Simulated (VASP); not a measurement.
# TiSi: band structure with PBE

The system is TiSi.

```
Ti Si
1.0
     3.79895    0.00000    0.00000
     0.00000    1.80670    2.13948
     0.00000   -1.80670    2.13948
Ti Si
1 1
Cartesian
  0.0000 0.0000 0.1919
  1.8995 0.0000 2.3819
```

The cell comes from a database or a generator and needn't be the stable form of this composition.

| Property | Result |
| --- | --- |
| Program | VASP 6.6.1 |
| Task | band structure |
| Functional | PBE |
| Potentials or basis | VASP PAW PBE potentials, release 64 (Ti_pv, Si) |
| Cutoff | 600 eV |
| k mesh | 7 × 10 × 10 |
| Occupations | fermi-dirac, width 0.05 eV |
| Spin | no spin polarisation |
| Further INCAR settings | ALGO = Normal; EDIFF = 1e-06 |

| Property | Result |
| --- | --- |
| Pressure | -0.1 GPa |
| Largest force | 0.045 eV/Å |
| Band gap along the path | none (metal or under the smearing width) |

Forces in eV/Å, atoms in the order of the input:
```
Ti   0.000  0.000  0.045
Si   0.000  0.000 -0.045
```

Stress tensor (GPa, compression positive):
```
 0.62  0.00  0.00
 0.00  0.20  0.00
 0.00  0.00 -1.18
```

Levels at the corners of the path, in eV from the Fermi level:
| point | band 3 | band 4 | band 5 | band 6 | band 7 | band 8 | band 9 | band 10 | band 11 |
| --- | --- | --- | --- | --- | --- | --- | --- | --- | --- |
| Γ | -32.58 | -11.64 | -2.32 | -1.57 | -1.03 | 1.65 | 2.38 | 2.85 | 5.19 |
| X | -32.98 | -5.86 | -3.62 | -2.82 | -0.74 | -0.63 | -0.01 | 3.46 | 3.76 |
| X | -32.98 | -5.86 | -3.62 | -2.82 | -0.74 | -0.63 | -0.01 | 3.46 | 3.76 |
| S | -32.60 | -7.56 | -6.23 | -2.77 | -0.83 | 1.76 | 2.32 | 4.22 | 4.90 |
| S | -32.60 | -7.56 | -6.23 | -2.77 | -0.83 | 1.76 | 2.32 | 4.22 | 4.90 |
| R | -32.60 | -7.83 | -4.70 | -2.56 | -1.66 | 1.44 | 1.82 | 1.91 | 3.34 |
| R | -32.60 | -7.83 | -4.70 | -2.56 | -1.66 | 1.44 | 1.82 | 1.91 | 3.34 |
| A | -33.01 | -4.78 | -4.60 | -3.57 | -1.90 | 1.89 | 2.10 | 2.64 | 4.14 |
| A | -33.01 | -4.78 | -4.60 | -3.57 | -1.90 | 1.89 | 2.10 | 2.64 | 4.14 |
| Z | -32.58 | -10.27 | -6.40 | -0.73 | 0.59 | 0.64 | 1.76 | 2.94 | 7.07 |
| Z | -32.58 | -10.27 | -6.40 | -0.73 | 0.59 | 0.64 | 1.76 | 2.94 | 7.07 |
| Γ | -32.58 | -11.64 | -2.32 | -1.57 | -1.03 | 1.65 | 2.38 | 2.85 | 5.19 |
| Γ | -32.58 | -11.64 | -2.32 | -1.57 | -1.03 | 1.65 | 2.38 | 2.85 | 5.19 |
| Y | -32.97 | -5.79 | -3.77 | -1.33 | -1.23 | -0.80 | -0.22 | 2.96 | 3.20 |
| Y | -32.97 | -5.79 | -3.77 | -1.33 | -1.23 | -0.80 | -0.22 | 2.96 | 3.20 |
| X1 | -32.98 | -5.86 | -3.62 | -2.82 | -0.74 | -0.63 | -0.01 | 3.46 | 3.76 |
| X1 | -32.98 | -5.86 | -3.62 | -2.82 | -0.74 | -0.63 | -0.01 | 3.46 | 3.76 |
| A1 | -33.01 | -4.78 | -4.60 | -3.57 | -1.90 | 1.89 | 2.10 | 2.64 | 4.14 |
| A1 | -33.01 | -4.78 | -4.60 | -3.57 | -1.90 | 1.89 | 2.10 | 2.64 | 4.14 |
| T | -33.00 | -4.82 | -3.73 | -3.22 | -3.17 | 2.15 | 2.51 | 2.83 | 4.10 |
| T | -33.00 | -4.82 | -3.73 | -3.22 | -3.17 | 2.15 | 2.51 | 2.83 | 4.10 |
| Y | -32.97 | -5.79 | -3.77 | -1.33 | -1.23 | -0.80 | -0.22 | 2.96 | 3.20 |
| Z | -32.58 | -10.27 | -6.40 | -0.73 | 0.59 | 0.64 | 1.76 | 2.94 | 7.07 |
| T | -33.00 | -4.82 | -3.73 | -3.22 | -3.17 | 2.15 | 2.51 | 2.83 | 4.10 |

It took 43 s on 1 thread of Intel(R) Xeon(R) Platinum 8488C (Sapphire Rapids), with other jobs on the host, peak memory 0.22 GiB.
